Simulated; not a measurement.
**CdMoO4: reading a single point**

```
O Cd Mo
1.0
     0.00000    5.18090    0.00000
     5.18090    0.00000    0.00000
     2.59045    2.59045   -5.60680
O Cd Mo
8 2 2
Direct
  0.23500 0.34500 0.81000
  0.09500 0.20500 0.31000
  0.95500 0.84500 0.81000
  0.59500 0.48500 0.31000
  0.51500 0.90500 0.69000
  0.65500 0.04500 0.19000
  0.79500 0.40500 0.69000
  0.15500 0.76500 0.19000
  0.50000 0.50000 0.00000
  0.25000 0.75000 0.50000
  0.00000 0.00000 0.00000
  0.75000 0.25000 0.50000
```

Level: PBE, no spin polarisation; 420 eV; 6×6×6 Γ-centred mesh; fermi-dirac occupations (width 0.1 eV); the program, fixed geometry.

Q: Describe some of the short contacts.

A: O–Mo at 1.83 Å: least valence density 1.32 e/Å³ and ELF 0.35 there. Cd–O at 2.29 Å: least valence density 0.37 e/Å³ and ELF 0.11 there. These are pseudo-fields; inside the PAW spheres they differ from the all-electron ones.

Q: Which orbitals make up the band edges?

A: Within 0.7 eV of the edges, the states project mainly on O p (94 %) below the gap and on Mo d (55 %) and O p (27 %) above it.

Q: What is the band gap?

A: The gap is 2.17 eV, indirect (the least direct gap found is 2.27 eV). A semilocal functional usually gives too small a gap.

Q: What does the stress say?

A: The pressure is -2.2 GPa (compression positive), so with the atoms held at these fractions the cell would first shrink; the forces are large, so a full relaxation may end otherwise. The principal stresses -5.6, -0.5, -0.5 GPa differ, so its shape would change too.

Origin: a database entry at a rescaled volume. Caveats: atoms or cell far from equilibrium.

Cost: the run behind this (12 atoms in its input) took 78 s of wall time on one thread (processor not recorded). Command: `dft run input.yaml --threads 1 --pin off --max-ram 2560MiB --backend cpu --events-out ev --progress --plain --runs-dir out`. The program was a development build.
